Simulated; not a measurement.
Bulk crystal (Ga2AsP) after relaxation:

```cif
data_structure
_symmetry_space_group_name_H-M 'P 1'
_symmetry_Int_Tables_number 1
_cell_length_a 6.7969
_cell_length_b 6.7969
_cell_length_c 6.7969
_cell_angle_alpha 33.539
_cell_angle_beta 33.539
_cell_angle_gamma 33.539
_cell_volume 85.38
loop_
_atom_site_label
_atom_site_type_symbol
_atom_site_fract_x
_atom_site_fract_y
_atom_site_fract_z
_atom_site_occupancy
Ga1 Ga 0.99750 0.99750 0.99750 1
Ga2 Ga 0.50258 0.50258 0.50258 1
P1 P 0.62511 0.62511 0.62511 1
As1 As 0.12481 0.12481 0.12481 1
```

Miller indices refer to the conventional cell of R3m (No. 160), a = 3.922 Å, b = 3.922 Å, c = 19.226 Å, α = 90.00°, β = 90.00°, γ = 120.00°. The bulk's gap is 0.96 eV.

The (001) slab of 8 planes, 10.5 Å thick with 15 Å of vacuum as cut; outer planes P (top) and Ga (bottom).

Theory: DFT PBEsol, scalar-relativistic, plane waves, PAW. Plane waves to 420 eV, a k mesh through Γ of 9×9×1 on the computed 8-atom cell and Gaussian smearing (0.05 eV); no spin polarisation. The cell repeats along c with a dipole correction in the vacuum.

This cut of an insulator is polar or leaves open shells, so the slab is metallic here; real surfaces compensate by reconstruction or adsorbates.

Results for the relaxed slab:

```json
{
  "Surface energy (mean of both faces)": "1.45 J/m²",
  "Gap of the slab on the mesh": "none (metal or semimetal)",
  "Work function": "5.89 eV (top), 3.70 eV (bottom)",
  "Dipole of the slab along +c, per cell": "-0.16 e·Å"
}
```

Relaxation lowers the energy by 0.052 J/m² a face; the largest move is 0.117 Å.

```csv
plane (bottom to top),atoms,"spacing to next, bulk (Å)",relaxed (Å),change (%)
1,Ga,0.854,0.780,-8.7
2,As,2.448,2.552,+4.3
3,Ga,0.751,0.697,-7.2
4,P,2.356,2.415,+2.5
5,Ga,0.854,0.825,-3.5
6,As,2.448,2.567,+4.9
7,Ga,0.751,0.597,-20.5
8,P,,,
```

Wall-clock times, where recorded: PBEsol cell relaxation (4 atoms), 21 s on 4 threads of Intel Xeon 6975P-C (Granite Rapids); PBEsol single point (8 atoms), 31 s on one thread of Arm Neoverse V2; PBEsol relaxation (8 atoms), 2.2 min on one thread of Arm Neoverse V2. Launch command of the longest: `dft run input.yaml --threads 1 --pin off --max-ram 2560MiB --backend cpu --events-out ev --progress --plain --runs-dir out`. This isn't a like-for-like benchmark. The hosts were shared, and the program was a development build.
